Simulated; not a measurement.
Input for the program (plane-wave DFT, PAW):

```yaml
crystal:
  lattice:
    - [-2.0415736633, 2.0415736633, 3.357384587]
    - [2.0415736633, -2.0415736633, 3.357384587]
    - [2.0415736633, 2.0415736633, -3.357384587]
  atoms:
    - { symbol: Ca, position: [0.0, 0.0, 0.0] }
    - { symbol: C, position: [0.412, 0.412, 0.0] }
    - { symbol: C, position: [0.588, 0.588, 0.0] }
basis:
  ecutwfc: 420
kpoints:
  mp_grid: { grid: [10, 10, 10] }
hamiltonian:
  xc: pbesol
scf:
  occupations: { method: gaussian, width: 0.02 }
output:
  forces: true
  stress: true
  eigenvalues: true
  populations: true
```

Command:
```bash
dft run input.yaml --threads 1 --pin off --max-ram 1331MiB --backend cpu --events-out ev --progress --plain --runs-dir out
```

All numbers below come from an electronic-structure code, DFT PBEsol, scalar-relativistic, plane waves, PAW.

From the run's log, abridged (final results; tables in files aren't shown):

```
SCF 1 converged in 6 iterations: F = -2286.278294 eV  dr2 = 2.48e-8
SCF converged after 6 iterations
Free energy (F): -2286.278294 eV
Harris-Foulkes:  -2286.278294 eV  (|F-HF|=3.63e-8)
Internal energy: -2286.278294 eV  (E = F + TS)
E sigma→0 (E₀):  -2286.278294 eV
Fermi energy:    4.452822 eV
--- Per-component energies (eV) ---
  E_band       = -181.023093
  E_kinetic    = 449.673448
  E_local      = -1056.154204  (includes V_loc(G=0)·N_el)
  E_nonlocal   = 121.689171
  E_hartree    = 333.372144
  E_xc         = -228.513791
  E_vxc        = -285.170492  (∫ρ·V_xc dr)
  E_paw        = -1027.052624  (= ΣΔE_a)
  E_vpaw       = -77.807775  (= ΣTr[D̂ρ^β])
  E_aug_tail   = 0.000010  (compensation charges beyond the density's cutoff)
  E_ewald      = -879.453442
  E_core_change = 0.160995  (= ΣΔE_core)
  E_smearing   =  0.000000  (= −TS)
--- Forces (eV/Å), atoms counted from 1 ---
  atom   1  Ca     0.00000000     0.00000000     0.00000000
  atom   2  C      0.00000000     0.00000000    -8.18202402
  atom   3  C      0.00000000     0.00000000     8.18202402
--- Stress (GPa, compression-positive) ---
       -7.271301       0.000000       0.000000
        0.000000      -7.271301       0.000000
        0.000000       0.000000      15.681038
  P = ⅓ Tr σ = 0.3795 GPa (3.795 kbar)
--- Band table (eV; the first three rows and the last of 102) ---
  k-point 0: bands = ["-36.0618", "-17.1229", "-17.1229", "-17.0061", "-9.3502", "1.1193", "1.5386", "2.2337", "2.2337", "7.1190", "7.1190", "7.6054", "8.1292"]
  k-point 1: bands = ["-36.0611", "-17.1310", "-17.1269", "-17.0076", "-9.3145", "1.0217", "1.4477", "2.1618", "2.2120", "6.8933", "7.4510", "7.8553", "8.3568"]
  k-point 2: bands = ["-36.0593", "-17.1497", "-17.1371", "-17.0113", "-9.2364", "0.8097", "1.2477", "2.0024", "2.2794", "6.3910", "8.3332", "8.4853", "8.6798"]
  k-point 101: bands = ["-36.0584", "-17.1356", "-17.1356", "-17.0561", "-9.1938", "-0.3393", "1.7884", "1.7884", "3.4921", "6.6996", "8.5040", "9.1458", "9.6195"]
--- Löwdin populations: 3 sites ---
  site symbol q [e]
     0     Ca      8.4069
     1      C      4.6761
     2      C      4.6761
  spilling = 0.013386 (of n_electrons = 18.000000)
```

The run converged.

The PBEsol single point behind this (3 atoms in its input) took 4.4 s (wall time) on one thread (processor not recorded). The program was a development build.
